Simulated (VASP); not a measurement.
A run of VASP 6.6.1 is set up as follows.

POSCAR

```
Zr
1.0
   -1.8100000000      1.8100000000      1.8100000000
    1.8100000000     -1.8100000000      1.8100000000
    1.8100000000      1.8100000000     -1.8100000000
Zr
1
Direct
    0.0000000000      0.0000000000      0.0000000000
```

INCAR.step1

```
SYSTEM = Zr
  PREC = Accurate
  ENCUT = 550
  EDIFF = 1E-7
  ISMEAR = -1
  SIGMA = 0.05
  LREAL = .False.
  LASPH = .True.
  NELM = 60
  ALGO = Normal
  ISIF = 2
  LWAVE = .False.
  LCHARG = .True.
  LMAXMIX = 4
  GGA = PE
  NBANDS = 12
```

Contents of KPOINTS.step1:

```
regular mesh
0
Gamma
  10 10 10
  0 0 0
```

Contents of INCAR.step2:

```
SYSTEM = Zr
  PREC = Accurate
  ENCUT = 550
  EDIFF = 1E-7
  ISMEAR = 0
  SIGMA = 0.05
  LREAL = .False.
  LASPH = .True.
  NELM = 60
  ALGO = Normal
  ISIF = 2
  LWAVE = .False.
  LCHARG = .False.
  LMAXMIX = 4
  GGA = PE
  NBANDS = 12
  ICHARG = 11
```

Contents of KPOINTS.step2:

```
path GHNGPH,PN
15
line-mode
reciprocal
 0.0000000000  0.0000000000  0.0000000000  G
 0.5000000000 -0.5000000000  0.5000000000  H

 0.5000000000 -0.5000000000  0.5000000000  H
 0.0000000000  0.0000000000  0.5000000000  N

 0.0000000000  0.0000000000  0.5000000000  N
 0.0000000000  0.0000000000  0.0000000000  G

 0.0000000000  0.0000000000  0.0000000000  G
 0.2500000000  0.2500000000  0.2500000000  P

 0.2500000000  0.2500000000  0.2500000000  P
 0.5000000000 -0.5000000000  0.5000000000  H

 0.2500000000  0.2500000000  0.2500000000  P
 0.0000000000  0.0000000000  0.5000000000  N
```

Potentials or basis: VASP PAW PBE potentials, release 64 (Zr_sv_GW).

Command:

```console
$ cat potpaw_PBE.64/Zr_sv_GW/POTCAR > POTCAR
$ cp INCAR.step1 INCAR
$ cp KPOINTS.step1 KPOINTS
$ mpirun -np 1 vasp_std > vasp.out
$ cp INCAR.step2 INCAR
$ cp KPOINTS.step2 KPOINTS
$ mpirun -np 1 vasp_std > vasp.out
```

Task: Predict the band gap along the path.

Result: None (metal or under the smearing width).

Levels at the corners of the path, in eV from the Fermi level:
```tsv
point	band 3	band 4	band 5	band 6	band 7	band 8	band 9	band 10
Γ	-26.11	-26.11	-5.37	1.07	1.07	1.07	3.49	3.49
H	-26.73	-26.73	-2.50	-2.50	5.47	5.47	5.47	7.21
H	-26.73	-26.73	-2.50	-2.50	5.47	5.47	5.47	7.21
N	-26.40	-26.11	-2.77	-0.67	1.47	3.47	4.13	6.12
N	-26.40	-26.11	-2.77	-0.67	1.47	3.47	4.13	6.12
Γ	-26.11	-26.11	-5.37	1.07	1.07	1.07	3.49	3.49
Γ	-26.11	-26.11	-5.37	1.07	1.07	1.07	3.49	3.49
P	-26.56	-26.56	-0.57	-0.57	-0.57	4.25	4.25	7.23
P	-26.56	-26.56	-0.57	-0.57	-0.57	4.25	4.25	7.23
H	-26.73	-26.73	-2.50	-2.50	5.47	5.47	5.47	7.21
P	-26.56	-26.56	-0.57	-0.57	-0.57	4.25	4.25	7.23
N	-26.40	-26.11	-2.77	-0.67	1.47	3.47	4.13	6.12
```

Caveat: the log is that of the step along the path at fixed density, whose energy, stress, charges and moments have no meaning.

The PBE band structure behind this took 12 s of wall time on one MPI rank of Intel Xeon 6975P-C (Granite Rapids). The host was shared with other jobs.
